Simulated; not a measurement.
A calculation with the program of TiS2 (native input, structure typed inline):

input.yaml

```yaml
crystal:
  lattice:
    - [3.412, 0.0, 0.0]
    - [-1.706, 2.9548786777, 0.0]
    - [0.0, 0.0, 5.695]
  atoms:
    - { symbol: Ti, position: [0.0, 0.0, 0.0] }
    - { symbol: S, position: [0.6666666667, 0.3333333333, 0.75] }
    - { symbol: S, position: [0.3333333333, 0.6666666667, 0.25] }
hamiltonian:
  xc: rpbe
  pseudopotentials: { kind: paw }
  dispersion: d3bj
  hubbard: { sites: [{ species: Ti, l: d, u_eff: 7.0 }] }
kpoints:
  mp_grid: { grid: [9, 9, 5] }
scf:
  occupations: { method: methfessel_paxton, width: 0.1 }
  n_extra_bands: 7
output:
  forces: true
  stress: true
  eigenvalues: true
  dos: { projected: true, de: 0.05, nscf_kmesh: { grid: [14, 14, 8] } }
```

Potentials or basis: built-in PAW.

The run is started by

```console
$ dft run input.yaml --threads 2 --pin off --max-ram 5120MiB --backend cpu --events-out ev --progress --plain --runs-dir out
```

Problem. Write the same calculation in another form: ASE script, structure from a CIF.

Solution. As run:

File run.py:

```python
import json

import ase.io
import numpy as np

import dft as az

atoms = ase.io.read("TiS2.cif")
atoms.info.pop("occupancy", None)

calculation = (
    az.Crystal.from_ase(atoms)
    .calculation()
    .kpoints(9, 9, 5)
    .functional("rpbe", dispersion="d3bj")
    .pseudopotentials(kind="paw")
    .hubbard("Ti", "d", u_eff=7.0)
    .scf(extra_bands=7)
    .occupations(method="methfessel_paxton", width=0.1)
    .density_of_states(energy_step=0.05, projected=True, nscf_kmesh=(14, 14, 8))
    .forces()
    .stress()
    .band_table(publish=True)
)
outcome = calculation.run(threads=2, events_out="events.jsonl")

report = outcome.report
for line in open("events.jsonl"):
    event = json.loads(line)
    if event["event"] == "scf_iter":
        d = event["data"]
        print(f"SCF {d['iter']:3d}  HF = {d['harris_foulkes_ev']:.6f} eV  dr2 = {d['dr2_ev']:.2e} eV")
    elif event["event"] in ("relax_step", "md_step"):
        d = event["data"]
        print(f"{event['event']} {d['step']:3d}  E = {d['lagrangian_ev']:.6f} eV")
np.set_printoptions(precision=5, suppress=True, linewidth=110)
print("converged:", report["converged"], "after", report["n_iterations"], "iterations")
print(f"free energy {report['free_energy_ev']:.6f} eV, Fermi level {report['fermi_energy_ev']:.4f} eV")
for key in ("band_edges_ev", "magnetization_mub", "site_moments_mub", "site_moments_nc_mub", "forces_ev_ang",
                "stress_gpa"):
    if report.get(key) is not None:
        print(key, np.array(report[key]), sep="\n")
```

The input TiS2.cif:

```cif
data_TiS2
_cell_length_a 3.41200000
_cell_length_b 3.41200000
_cell_length_c 5.69500000
_cell_angle_alpha 90.00000000
_cell_angle_beta 90.00000000
_cell_angle_gamma 120.00000000
_space_group_name_H-M_alt 'P-3m1'
_space_group_name_Hall '-P 3 2"'
_space_group_IT_number 164
loop_
_space_group_symop_operation_xyz
'x,y,z'
'-x,-y,-z'
'-y,x-y,z'
'y,-x+y,-z'
'-x+y,-x,z'
'x-y,x,-z'
'y,x,-z'
'-y,-x,z'
'x-y,-y,-z'
'-x+y,y,z'
'-x,-x+y,-z'
'x,x-y,z'
loop_
_atom_site_label
_atom_site_type_symbol
_atom_site_symmetry_multiplicity
_atom_site_Wyckoff_symbol
_atom_site_fract_x
_atom_site_fract_y
_atom_site_fract_z
_atom_site_occupancy
Ti1 Ti 1 a 0.0000000000 0.0000000000 0.0000000000 1
S1 S 2 d 0.6666666667 0.3333333333 0.7500000000 1
```

Potentials or basis: built-in PAW.

The run is started by

```sh
$ python run.py
```

Both were run:

|  | native input, structure typed inline | ASE script, structure from a CIF |
| --- | --- | --- |
| Pressure | -4.7 GPa | -4.7 GPa |
| Largest force | 0.132 eV/Å | 0.132 eV/Å |
| Band gap on the k mesh | 1.54 eV, indirect (least direct gap 1.83 eV) | 1.54 eV, indirect (least direct gap 1.83 eV) |

Keys that steer only the numerical path or the files written may differ.

Caveat: the potentials were made for another functional, which shifts forces and pressure; odd divisions of the mesh miss points on the zone boundary, where band edges often lie, so the gap on the mesh can be too wide.

Cost: of two timed runs behind this (inputs of 3 atoms), the shorter needed 2.4 s of wall time and the longer 2.6 s, on 2 threads of AMD EPYC 9R45 (Zen 5). The hosts were shared, so the times are rough. The program was a development build.
